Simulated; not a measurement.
Set up this calculation, as the native input.

```
Task                : single point
Functional          : PBE
Potentials or basis : built-in PAW
Cutoff              : 420 eV (not typed: the program's choice for these potentials)
k mesh              : 10 × 10 × 10
Occupations         : fermi-dirac, width 0.05 eV
Spin                : collinear spin, program default start
Fixed moment        : 0 μB
```

Crystal: LiFeAs.

```
As Fe Li
1.0
    -1.50992    1.50992    4.00368
     1.50992   -1.50992    4.00368
     1.50992    1.50992   -4.00368
As Fe Li
1 1 1
Direct
  0.85862 0.85862 0.00000
  0.21249 0.21249 0.00000
  0.53459 0.53459 0.00000
```

Measurements of this composition are mostly on another form, of space group No. 129.

One way to write it, as run:

input.yaml

```yaml
crystal:
  lattice:
    - [-1.509919, 1.509919, 4.003684]
    - [1.509919, -1.509919, 4.003684]
    - [1.509919, 1.509919, -4.003684]
  atoms:
    - { symbol: As, position: [0.858621, 0.858621, 0.0] }
    - { symbol: Fe, position: [0.212492, 0.212492, 0.0] }
    - { symbol: Li, position: [0.534586, 0.534586, 0.0] }
hamiltonian:
  xc: pbe
  pseudopotentials: { kind: paw }
magnetization:
  spin_polarized: true
  initial_magnetization: 0.0
  spin_locking: { lock_magnetization: hard }
kpoints:
  mp_grid: { grid: [10, 10, 10] }
scf:
  occupations: { method: fermi_dirac, width: 0.05 }
  lower_state_search: "off"
output:
  forces: true
  stress: true
  eigenvalues: true
  write_density: true
  write_potential: true
  elf: true
  volumetric_format: npy
```

Potentials or basis: built-in PAW.

Run with:

```console
$ dft run input.yaml --threads 2 --pin off --max-ram 5632MiB --backend cpu --events-out ev --progress --plain --runs-dir out
```

Results of the run:

| Property | Result |
| --- | --- |
| Pressure | -0.7 GPa |
| Largest force | 0.149 eV/Å |
| Net moment | 0.00 μB per cell |
| Absolute moment | 0.00 μB per cell |

Caveat: the total moment is fixed, so each spin has its own Fermi level; the thresholds are loose for stress.

Run time: 6.5 s on 2 threads of Arm Neoverse V2, on a shared host, peak memory 0.44 GiB.
